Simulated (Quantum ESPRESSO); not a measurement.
# WO3 (Pm-3m) in Quantum ESPRESSO: a series of runs

Runs on WO3. Level: PBEsol. Tasks: dielectric tensor.

Everything below comes from runs of Quantum ESPRESSO 7.5. Logs are shortened: lines on timing, memory, paths and dates and some standing lists are left out, and cuts for length are marked.

### 1 The structure

Symmetry: Pm-3m, No. 221, cubic system. Conventional cell: a = 3.806 Å, b = 3.806 Å, c = 3.806 Å, α = 90.00°, β = 90.00°, γ = 90.00°. W (site symmetry m-3m) has 6 O at 1.90 Å as nearest neighbours. O (site symmetry 4/mmm) has 2 W at 1.90 Å as nearest neighbours.

The cell comes from a database or a generator and needn't be the stable form of this composition.

### 2 Dielectric tensor, PBEsol

pw.in

```
&CONTROL
  calculation = 'scf'
  prefix = 'pwscf'
  outdir = './tmp'
  pseudo_dir = './pseudo'
  tprnfor = .true.
  tstress = .true.
  disk_io = 'low'
/
&SYSTEM
  ibrav = 0
  nat = 4
  ntyp = 2
  ecutwfc = 56
  ecutrho = 448
  nbnd = 24
  occupations = 'smearing'
  smearing = 'fd'
  degauss = 0.00367493
/
&ELECTRONS
  conv_thr = 8d-10
  electron_maxstep = 120
  mixing_beta = 0.5
/
ATOMIC_SPECIES
W    183.8400 w_pbesol_v1.2.uspp.F.UPF
O     15.9990 o_pbesol_v1.2.uspp.F.UPF
CELL_PARAMETERS angstrom
   3.8062047500    0.0000000000    0.0000000000
   0.0000000000    3.8062047500    0.0000000000
   0.0000000000    0.0000000000    3.8062047500
ATOMIC_POSITIONS crystal
W      0.0000000000    0.0000000000    0.0000000000
O      0.5000000000    0.0000000000    0.0000000000
O      0.0000000000    0.5000000000    0.0000000000
O      0.0000000000    0.0000000000    0.5000000000
K_POINTS automatic
8 8 8 1 1 1
```

gamma.in

```
&CONTROL
  calculation = 'bands'
  prefix = 'pwscf'
  outdir = './tmp'
  pseudo_dir = './pseudo'
  disk_io = 'low'
  verbosity = 'high'
/
&SYSTEM
  ibrav = 0
  nat = 4
  ntyp = 2
  ecutwfc = 56
  ecutrho = 448
  nbnd = 24
  occupations = 'smearing'
  smearing = 'fd'
  degauss = 0.00367493
/
&ELECTRONS
  conv_thr = 1d-08
  electron_maxstep = 120
  mixing_beta = 0.5
  diago_full_acc = .true.
  startingwfc = 'random'
/
ATOMIC_SPECIES
W    183.8400 w_pbesol_v1.2.uspp.F.UPF
O     15.9990 o_pbesol_v1.2.uspp.F.UPF
CELL_PARAMETERS angstrom
   3.8062047500    0.0000000000    0.0000000000
   0.0000000000    3.8062047500    0.0000000000
   0.0000000000    0.0000000000    3.8062047500
ATOMIC_POSITIONS crystal
W      0.0000000000    0.0000000000    0.0000000000
O      0.5000000000    0.0000000000    0.0000000000
O      0.0000000000    0.5000000000    0.0000000000
O      0.0000000000    0.0000000000    0.5000000000
K_POINTS crystal
1
0.0 0.0 0.0 1
```

scf2.in

```
&CONTROL
  calculation = 'scf'
  prefix = 'pwscf'
  outdir = './tmp'
  pseudo_dir = './pseudo'
  tprnfor = .true.
  tstress = .true.
  disk_io = 'low'
/
&SYSTEM
  ibrav = 0
  nat = 4
  ntyp = 2
  ecutwfc = 56
  ecutrho = 448
  nbnd = 24
  occupations = 'fixed'
/
&ELECTRONS
  conv_thr = 1d-13
  electron_maxstep = 120
  mixing_beta = 0.5
  startingpot = 'file'
/
ATOMIC_SPECIES
W    183.8400 w_pbesol_v1.2.uspp.F.UPF
O     15.9990 o_pbesol_v1.2.uspp.F.UPF
CELL_PARAMETERS angstrom
   3.8062047500    0.0000000000    0.0000000000
   0.0000000000    3.8062047500    0.0000000000
   0.0000000000    0.0000000000    3.8062047500
ATOMIC_POSITIONS crystal
W      0.0000000000    0.0000000000    0.0000000000
O      0.5000000000    0.0000000000    0.0000000000
O      0.0000000000    0.5000000000    0.0000000000
O      0.0000000000    0.0000000000    0.5000000000
K_POINTS automatic
8 8 8 1 1 1
```

ph.in

```
dielectric of WO3
&INPUTPH
  prefix = 'pwscf'
  outdir = './tmp'
  tr2_ph = 1d-18
  fildyn = 'dyn'
  niter_ph = 90
  alpha_mix(1) = 0.7
  epsil = .true.
  trans = .false.
  zeu = .true.
/
0.0000000000 0.0000000000 0.0000000000
```

Potentials or basis: GBRV 1.5 PBEsol.

The run is started by

```bash
$ OMP_NUM_THREADS=1 pw.x -in pw.in > pw.out
$ OMP_NUM_THREADS=1 pw.x -in gamma.in > gamma.out
$ OMP_NUM_THREADS=1 pw.x -in scf2.in > scf2.out
$ OMP_NUM_THREADS=1 ph.x -in ph.in > ph.out
```

pw.out:

```text
This program is part of the open-source Quantum ESPRESSO suite
     for quantum simulation of materials; please cite
         "P. Giannozzi et al., J. Phys.:Condens. Matter 21 395502 (2009);
         "P. Giannozzi et al., J. Phys.:Condens. Matter 29 465901 (2017);
         "P. Giannozzi et al., J. Chem. Phys. 152 154105 (2020);
     in publications or presentations arising from this work. More details at

     Message from routine setup:
     using ibrav=0 with symmetry is DISCOURAGED, use correct ibrav instead

     G-vector sticks info
     --------------------
     sticks:   dense  smooth     PW     G-vecs:    dense   smooth      PW
     Sum        1861     933    277                59757    21079    3407

     Using Slab Decomposition

     bravais-lattice index     =            0
     lattice parameter (alat)  =       7.1927  a.u.
     unit-cell volume          =     372.1115 (a.u.)^3
     number of atoms/cell      =            4
     number of atomic types    =            2
     number of electrons       =        32.00
     number of Kohn-Sham states=           24
     kinetic-energy cutoff     =      56.0000  Ry
     charge density cutoff     =     448.0000  Ry
     scf convergence threshold =      8.0E-10
     mixing beta               =       0.5000
     number of iterations used =            8  plain     mixing
     Exchange-correlation= SLA  PW   PSX  PSC
                           (   1   4  10   8   0   0   0)

     celldm(1)=   7.192685  celldm(2)=   0.000000  celldm(3)=   0.000000
     celldm(4)=   0.000000  celldm(5)=   0.000000  celldm(6)=   0.000000

     crystal axes: (cart. coord. in units of alat)
               a(1) = (   1.000000   0.000000   0.000000 )
               a(2) = (   0.000000   1.000000   0.000000 )
               a(3) = (   0.000000   0.000000   1.000000 )

     reciprocal axes: (cart. coord. in units 2 pi/alat)
               b(1) = (  1.000000  0.000000  0.000000 )
               b(2) = (  0.000000  1.000000  0.000000 )
               b(3) = (  0.000000  0.000000  1.000000 )

     PseudoPot. # 1 for W  read from file:
     w_pbesol_v1.2.uspp.F.UPF
     Pseudo is Ultrasoft + core correction, Zval = 14.0
     Generated by new atomic code, or converted to UPF format
     Using radial grid of  923 points,  8 beta functions with:
                l(1) =   0
                l(2) =   0
                l(3) =   0
                l(4) =   1
                l(5) =   1
                l(6) =   2
                l(7) =   2
                l(8) =   3
     Q(r) pseudized with  6 coefficients,  rinner =    1.350   1.350   1.350
                                                       1.350   1.350   1.350
                                                       1.350

     PseudoPot. # 2 for O  read from file:
     o_pbesol_v1.2.uspp.F.UPF
     Pseudo is Ultrasoft + core correction, Zval =  6.0
     Generated by new atomic code, or converted to UPF format
     Using radial grid of  737 points,  5 beta functions with:
                l(1) =   0
                l(2) =   0
                l(3) =   1
                l(4) =   1
                l(5) =   2
     Q(r) pseudized with  8 coefficients,  rinner =    0.900   0.900   0.900
                                                       0.900   0.900

     atomic species   valence    mass     pseudopotential
     W                14.00   183.84000     W ( 1.00)
     O                 6.00    15.99900     O ( 1.00)

     48 Sym. Ops., with inversion, found

   Cartesian axes

     site n.     atom                  positions (alat units)
         1        W      tau(   1) = (   0.0000000   0.0000000   0.0000000  )
         2        O      tau(   2) = (   0.5000000   0.0000000   0.0000000  )
         3        O      tau(   3) = (   0.0000000   0.5000000   0.0000000  )
         4        O      tau(   4) = (   0.0000000   0.0000000   0.5000000  )

     number of k points=    20  Fermi-Dirac smearing, width (Ry)=  0.0037
                       cart. coord. in units 2pi/alat
        k(    1) = (   0.0625000   0.0625000   0.0625000), wk =   0.0312500
        k(    2) = (   0.0625000   0.0625000   0.1875000), wk =   0.0937500
        k(    3) = (   0.0625000   0.0625000   0.3125000), wk =   0.0937500
        k(    4) = (   0.0625000   0.0625000   0.4375000), wk =   0.0937500
        k(    5) = (   0.0625000   0.1875000   0.1875000), wk =   0.0937500
        k(    6) = (   0.0625000   0.1875000   0.3125000), wk =   0.1875000
[... 12 lines left out ...]
        k(   19) = (   0.3125000   0.4375000   0.4375000), wk =   0.0937500
        k(   20) = (   0.4375000   0.4375000   0.4375000), wk =   0.0312500

     Dense  grid:    59757 G-vectors     FFT dimensions: (  50,  50,  50)

     Smooth grid:    21079 G-vectors     FFT dimensions: (  36,  36,  36)

     Initial potential from superposition of free atoms

     starting charge      31.8997, renormalised to      32.0000

     negative rho (up, down):  6.435E-02 0.000E+00
     Starting wfcs are   25 randomized atomic wfcs

     Self-consistent Calculation

     iteration #  1     ecut=    56.00 Ry     beta= 0.50
     Davidson diagonalization with overlap
     ethr =  1.00E-02,  avg # of iterations =  5.0

     negative rho (up, down):  6.425E-02 0.000E+00

     total energy              =    -255.24215625 Ry
     estimated scf accuracy    <       1.71160460 Ry

     iteration #  2     ecut=    56.00 Ry     beta= 0.50
     Davidson diagonalization with overlap
     ethr =  5.35E-03,  avg # of iterations =  2.0
[... 87 lines left out ...]
     iteration # 12     ecut=    56.00 Ry     beta= 0.50
     Davidson diagonalization with overlap
     ethr =  1.57E-11,  avg # of iterations =  3.0

     negative rho (up, down):  6.736E-02 0.000E+00

     End of self-consistent calculation

          k = 0.0625 0.0625 0.0625 (  2620 PWs)   bands (ev):

   -68.7401 -32.9697 -32.9697 -32.9697 -12.3050 -11.5132 -11.5132   2.6978
     2.7341   2.7341   4.3896   4.3896   4.5535   4.8181   4.8181   4.8356
     6.9417   7.0116   7.0116  11.9808  11.9808  12.9484  20.1725  20.2642

          k = 0.0625 0.0625 0.1875 (  2635 PWs)   bands (ev):

   -68.7401 -32.9891 -32.9686 -32.9686 -12.1750 -11.5072 -11.2787   1.7120
     2.6423   2.6720   3.6430   3.7197   4.3553   4.4978   4.8102   4.8291
     6.9954   8.0167   8.0440  11.9836  13.1126  13.6344  19.3084  20.6557
[... 103 lines left out ...]
          k = 0.4375 0.4375 0.4375 (  2596 PWs)   bands (ev):

   -68.7404 -33.0276 -33.0275 -33.0275 -10.3302 -10.2886 -10.2886  -1.0230
    -1.0230  -0.4857   0.6207   0.6376   0.6376   5.9003   5.9003   5.9297
    11.3083  11.3511  11.3511  15.2236  18.2969  18.2969  19.2021  19.7191

     the Fermi energy is     6.4549 ev

!    total energy              =    -255.92083681 Ry
     estimated scf accuracy    <          4.6E-10 Ry
     smearing contrib. (-TS)   =      -0.00000060 Ry
     internal energy E=F+TS    =    -255.92083621 Ry

     The total energy is F=E-TS. E is the sum of the following terms:
     one-electron contribution =    -122.94252377 Ry
     hartree contribution      =      73.56437580 Ry
     xc contribution           =     -62.40833079 Ry
     ewald contribution        =    -144.13435746 Ry

     convergence has been achieved in  12 iterations

     negative rho (up, down):  6.736E-02 0.000E+00

     Forces acting on atoms (cartesian axes, Ry/au):

     atom    1 type  1   force =     0.00000000    0.00000000    0.00000000
     atom    2 type  2   force =     0.00000000    0.00000000    0.00000000
     atom    3 type  2   force =     0.00000000    0.00000000    0.00000000
     atom    4 type  2   force =     0.00000000    0.00000000    0.00000000

     Total force =     0.000000     Total SCF correction =     0.000000

     Computing stress (Cartesian axis) and pressure

     negative rho (up, down):  6.736E-02 0.000E+00
          total   stress  (Ry/bohr**3)                   (kbar)     P=        5.44
   0.00003697   0.00000000   0.00000000            5.44        0.00        0.00
   0.00000000   0.00003697   0.00000000            0.00        5.44        0.00
   0.00000000   0.00000000   0.00003697            0.00        0.00        5.44

=------------------------------------------------------------------------------=
   JOB DONE.
=------------------------------------------------------------------------------=
```

gamma.out:

```text
This program is part of the open-source Quantum ESPRESSO suite
     for quantum simulation of materials; please cite
         "P. Giannozzi et al., J. Phys.:Condens. Matter 21 395502 (2009);
         "P. Giannozzi et al., J. Phys.:Condens. Matter 29 465901 (2017);
         "P. Giannozzi et al., J. Chem. Phys. 152 154105 (2020);
[... 601 lines left out ...]
     2.8562   2.8562   4.7952   4.7952   4.7952   4.9448   4.9448   4.9448
     6.5687   6.5687   6.5687  11.6358  11.6358  12.7381  20.2474  20.2474

=------------------------------------------------------------------------------=
   JOB DONE.
=------------------------------------------------------------------------------=
```

Wall time 12 min (1 thread of Intel Xeon at 2.50GHz (Skylake/Cascade Lake), shared host); peak memory 0.46 GiB.

What came out:

```yaml
Free_energy: -3481.9804 eV
Pressure: 0.5 GPa
Electronic_dielectric_tensor_diagonal: 8.99
Born_charges_mean_of_the_diagonal: W +13.07; O -4.35 e
```

Electronic dielectric tensor:
```
8.99 0.00 0.00
0.00 8.99 0.00
0.00 0.00 8.99
```

Born effective charge tensors (e):
atom 1, W
```
13.07  0.00  0.00
 0.00 13.07  0.00
 0.00  0.00 13.07
```
atom 2, O
```
-9.62  0.00  0.00
 0.00 -1.71  0.00
 0.00  0.00 -1.71
```
atom 3, O
```
-1.71  0.00  0.00
 0.00 -9.62  0.00
 0.00  0.00 -1.71
```
atom 4, O
```
-1.71  0.00  0.00
 0.00 -1.71  0.00
 0.00  0.00 -9.62
```

### 3 Dielectric tensor, PBEsol

pw.in: that of step 2 with these lines changed.

```diff
@@ -38,2 +38,2 @@
 K_POINTS automatic
-8 8 8 1 1 1
+10 10 10 1 1 1
```

gamma.in is that of step 2.

scf2.in: that of step 2 with these lines changed.

```diff
@@ -37,2 +37,2 @@
 K_POINTS automatic
-8 8 8 1 1 1
+10 10 10 1 1 1
```

ph.in is that of step 2.

Potentials or basis: GBRV 1.5 PBEsol.

The run is started by

```bash
$ OMP_NUM_THREADS=1 pw.x -in pw.in > pw.out
$ OMP_NUM_THREADS=1 pw.x -in gamma.in > gamma.out
$ OMP_NUM_THREADS=1 pw.x -in scf2.in > scf2.out
$ OMP_NUM_THREADS=1 ph.x -in ph.in > ph.out
```

pw.out:

```text
This program is part of the open-source Quantum ESPRESSO suite
     for quantum simulation of materials; please cite
[... 9 lines left out ...]
     --------------------
     sticks:   dense  smooth     PW     G-vecs:    dense   smooth      PW
     Sum        1861     933    277                59757    21079    3407

     Using Slab Decomposition

     bravais-lattice index     =            0
     lattice parameter (alat)  =       7.1927  a.u.
     unit-cell volume          =     372.1115 (a.u.)^3
     number of atoms/cell      =            4
     number of atomic types    =            2
     number of electrons       =        32.00
     number of Kohn-Sham states=           24
     kinetic-energy cutoff     =      56.0000  Ry
     charge density cutoff     =     448.0000  Ry
     scf convergence threshold =      8.0E-10
     mixing beta               =       0.5000
     number of iterations used =            8  plain     mixing
[... 434 lines left out ...]
    -1.0778  -0.5460   0.5941   0.6051   0.6051   5.9290   5.9290   5.9480
    11.3748  11.4028  11.4028  15.1748  18.3973  18.3973  19.3405  19.7144

     the Fermi energy is     6.4037 ev

!    total energy              =    -255.92080299 Ry
     estimated scf accuracy    <          9.0E-11 Ry
     smearing contrib. (-TS)   =      -0.00000160 Ry
     internal energy E=F+TS    =    -255.92080140 Ry

     The total energy is F=E-TS. E is the sum of the following terms:
     one-electron contribution =    -122.94214932 Ry
     hartree contribution      =      73.56404831 Ry
     xc contribution           =     -62.40834293 Ry
     ewald contribution        =    -144.13435746 Ry

     convergence has been achieved in  13 iterations

     negative rho (up, down):  6.736E-02 0.000E+00

     Forces acting on atoms (cartesian axes, Ry/au):

     atom    1 type  1   force =     0.00000000    0.00000000    0.00000000
     atom    2 type  2   force =     0.00000000    0.00000000    0.00000000
     atom    3 type  2   force =     0.00000000    0.00000000    0.00000000
     atom    4 type  2   force =     0.00000000    0.00000000    0.00000000

     Total force =     0.000000     Total SCF correction =     0.000000

     Computing stress (Cartesian axis) and pressure

     negative rho (up, down):  6.736E-02 0.000E+00
          total   stress  (Ry/bohr**3)                   (kbar)     P=        5.44
   0.00003700   0.00000000   0.00000000            5.44        0.00        0.00
   0.00000000   0.00003700   0.00000000            0.00        5.44        0.00
   0.00000000   0.00000000   0.00003700            0.00        0.00        5.44

=------------------------------------------------------------------------------=
   JOB DONE.
=------------------------------------------------------------------------------=
```

gamma.out:

```text
This program is part of the open-source Quantum ESPRESSO suite
     for quantum simulation of materials; please cite
         "P. Giannozzi et al., J. Phys.:Condens. Matter 21 395502 (2009);
         "P. Giannozzi et al., J. Phys.:Condens. Matter 29 465901 (2017);
         "P. Giannozzi et al., J. Chem. Phys. 152 154105 (2020);
[... 601 lines left out ...]
     2.8563   2.8563   4.7954   4.7954   4.7954   4.9450   4.9450   4.9450
     6.5682   6.5682   6.5682  11.6353  11.6353  12.7382  20.2474  20.2474

=------------------------------------------------------------------------------=
   JOB DONE.
=------------------------------------------------------------------------------=
```

Wall time 20 min (1 thread of Intel Xeon at 2.50GHz (Skylake/Cascade Lake), shared host); peak memory 0.48 GiB.

What came out:

| Quantity | Value |
| --- | --- |
| Free energy | -3481.9799 eV |
| Pressure | 0.5 GPa |
| Electronic dielectric tensor (diagonal) | 9.13 |
| Born charges (mean of the diagonal) | W +13.19; O -4.39 e |

Electronic dielectric tensor:
```
9.13 0.00 0.00
0.00 9.13 0.00
0.00 0.00 9.13
```

Born effective charge tensors (e):
atom 1, W
```
13.19  0.00  0.00
 0.00 13.19  0.00
 0.00  0.00 13.19
```
atom 2, O
```
-9.71  0.00  0.00
 0.00 -1.74  0.00
 0.00  0.00 -1.74
```
atom 3, O
```
-1.74  0.00  0.00
 0.00 -9.71  0.00
 0.00  0.00 -1.74
```
atom 4, O
```
-1.74  0.00  0.00
 0.00 -1.74  0.00
 0.00  0.00 -9.71
```

Spin-orbit coupling is left out, which matters for the levels of W.
